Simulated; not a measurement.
Cu3Pd: convergence with xc grid

Crystal: Cu3Pd.

```
Pd Cu
1.0
     3.69000    0.00000    0.00000
     0.00000    3.69000    0.00000
     0.00000    0.00000    3.69000
Pd Cu
1 3
Direct
  0.99602 0.00805 0.00156
  0.50065 0.50391 0.00011
  0.48824 0.99685 0.49479
  0.99401 0.48020 0.49675
```

The cell isn't the ideal one: atoms moved at random, drawn with an rms of 0.05 Å.

| Quantity | Value |
| --- | --- |
| Program | unnamed code |
| Task | convergence study |
| Functional | PBEsol |
| Potentials or basis | JTH PAW |
| Cutoff | 1350 eV (not typed: the program's choice for these potentials) |
| k mesh | 5 × 5 × 5 |
| Occupations | cold, width 0.05 eV |
| Spin | no spin polarisation |

These are the settings of the first run; the series varies xc grid, with any setting tied to it.

Hardware: 2 threads of Arm Neoverse V2, with other jobs on the host.

| xc grid | energy less the tightest run, at zero smearing (meV/atom) | SCF cycles | CPU time (s) | peak memory (GiB) |
| --- | --- | --- | --- | --- |
| 1 | -0.01 | 9 | 57 | 0.76 |
| 2 | 0.00 | 9 | 58 | 0.78 |
| 3 | 0.00 | 9 | 58 | 0.83 |
| 4 | 0.00 | 9 | 60 | 0.94 |
| 5 | 0.00 | 9 | 62 | 1.1 |

Against the tightest run, the energy stays within 1 meV/atom from 1 on. The tightest run that finished is the yardstick and may itself not be fully converged.
